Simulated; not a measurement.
**TlI: compression at zero temperature**

An exercise on one series of results from a longer session: the logs are not shown, and one member is left open.

Method: DFT LDA, scalar-relativistic, plane waves, PAW.

2 further runs of the same task are left out: 2 set aside as unsound or not needed.

## The system as given

It takes space group Pm-3m (No. 221, cubic). The conventional cell has a = 4.064 Å, b = 4.064 Å, c = 4.064 Å, α = 90.00°, β = 90.00°, γ = 90.00°. Around Tl (site symmetry m-3m) lie 8 I at 3.52 Å. I (site symmetry m-3m) has 8 Tl at 3.52 Å in its first shell of neighbours.

Structure file:

```
CELL_PARAMETERS angstrom
4.06380 0.00000 0.00000
0.00000 4.06380 0.00000
0.00000 0.00000 4.06380
ATOMIC_POSITIONS crystal
Tl 0.00000 0.00000 0.00000
I 0.50000 0.50000 0.50000
```

It is the result of an earlier relaxation at this level (volume 33.56 Å³/atom; gap on the mesh: 1.11 eV).

Set-up of the first run:

Contents of input.yaml:

```yaml
crystal:
  lattice:
    - [4.0637955724, 0.0, 0.0]
    - [0.0, 4.0637955724, 0.0]
    - [0.0, 0.0, 4.0637955724]
  atoms:
    - { symbol: Tl, position: [0.0, 0.0, 0.0] }
    - { symbol: I, position: [0.5, 0.5, 0.5] }
basis:
  ecutwfc: 420
kpoints:
  mp_grid: { grid: [8, 8, 8] }
  band_path: { path: [VBM, CBM], npoints: 2 }
hamiltonian:
  xc: lda
scf:
  occupations: { method: gaussian, width: 0.02 }
output:
  forces: true
  stress: true
  eigenvalues: true
checkpoint:
  read: start.run
  write: ck
  compress: false
  write_wavefunctions: false
  write_every: 100000
```

Run with:

```
> dft run input.yaml --threads 1 --pin off --max-ram 2560MiB --backend cpu --events-out ev --progress --plain --runs-dir out
```

Among the steps run: Seeking the band edges; Relaxing at -3 GPa; The gap over the whole zone at -3 GPa; Target pressure 3 GPa; Band edges over the zone at 3 GPa; Relaxing at 8 GPa; Target pressure 15 GPa; 30 GPa; Target pressure 60 GPa.

One of the session's tables, all rows but one given; the rest of the session is left out.

Lengths are those of the vectors of the cell that was run:

| P (GPa) | V (Å³/atom) | a (Å) | b (Å) | c (Å) | ΔH (eV/atom) |
| --- | --- | --- | --- | --- | --- |
| -3 | 39.28 | 4.283 | 4.283 | 4.283 | -0.673 |
| 0 | 33.56 | 4.064 | 4.064 | 4.064 | 0.000 |
| 3 | ? | ? | ? | ? | ? |
| 8 | 27.96 | 3.824 | 3.824 | 3.824 | 1.514 |
| 15 | 25.50 | 3.708 | 3.708 | 3.708 | 2.680 |
| 30 | 22.18 | 3.540 | 3.540 | 3.540 | 4.896 |
| 60 | 19.01 | 3.363 | 3.363 | 3.363 | 8.720 |

**Question.** Estimate the row for P (GPa) = 3.

Worked estimate for «V (Å³/atom)». A straight line through the neighbours (0, 33.56) and (8, 27.96) gives 33.56 + (27.96 − 33.56) × (3 − 0) / (8 − 0) = 31.46; a parabola fitted to 4 rows on both sides gives 31.21.

The run gave: V (Å³/atom): 30.78; a (Å): 3.949; b (Å): 3.949; c (Å): 3.949; ΔH (eV/atom): 0.600. In «V (Å³/atom)» the line misses by +0.68 and the parabola by +0.43.

ΔH is E + PV over the energy at zero pressure; a, b and c are the vectors of the computed cell.

Timing: 9 of the runs behind this (inputs of 2 atoms) needed 5.1 to 28 s of wall time each (median 16 s), on one thread of AMD EPYC (Zen 3) or virtual AMD Turin (Zen 5). Among them: LDA cell relaxation, 24 s. The hosts were shared, and the program was a development build.
